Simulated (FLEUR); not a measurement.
The system is Li2S.

```
CELL_PARAMETERS angstrom
0.00000 2.84450 2.84450
2.84450 0.00000 2.84450
2.84450 2.84450 0.00000
ATOMIC_POSITIONS crystal
S 0.00000 0.00000 0.00000
Li 0.75000 0.75000 0.75000
Li 0.25000 0.25000 0.25000
```

* Program: FLEUR MaX-R8.1 (later development tree)
* Task: single point
* Functional: PBEsol
* Potentials or basis: all-electron
* Basis: FLAPW
* Kmax: 4.38 1/bohr
* k mesh: 8 × 8 × 8
* Occupations: fermi-dirac, width 0.05 eV
* Spin: no spin polarisation
* Gmax: 13.6 1/bohr
* Muffin-tin radii: S 2.24, Li 1.94 bohr
* lmax: S 9, Li 8
* lnonsphr: S 9, Li 8
* Local orbitals a species: S 4, Li 3
* Max iterations: 60
* Mixing factor: 0.05
* Mixer: Anderson
* Mixer history: 15

On this cell: largest force zero by symmetry; band gap on the k mesh 3.22 eV, indirect (least direct gap 4.12 eV).

The same run follows on a disturbed copy (atoms moved at random, drawn with an rms of 0.05 Å):

```
S Li
1.0
     0.00000    2.84450    2.84450
     2.84450    0.00000    2.84450
     2.84450    2.84450    0.00000
S Li
1 2
Direct
  0.00031 0.99598 0.01572
  0.73735 0.74867 0.74925
  0.24848 0.25826 0.24479
```

Question: What does the disturbed cell give?

Answer: The energy moves by +5.0 meV/atom; largest force 0.282 eV/Å; band gap on the k mesh 3.17 eV, indirect (least direct gap 4.07 eV).

Forces in eV/Å, atoms in the order of the input:
```
S   -0.093 -0.266  0.012
Li   0.072  0.166  0.086
Li   0.022  0.100 -0.097
```

A k mesh can miss the band edges.

Timing: of two timed runs behind this (PBEsol single point; inputs of 3 atoms), the shorter needed 17 s of wall time and the longer 5.5 min, on 4 MPI ranks of Arm Neoverse V2. Launch command: `inpgen -f crystal.txt -profile fastHighL; mpirun -n 4 fleur_MPI -pe_per_kpt 1`. The hosts were shared, so the times are rough.
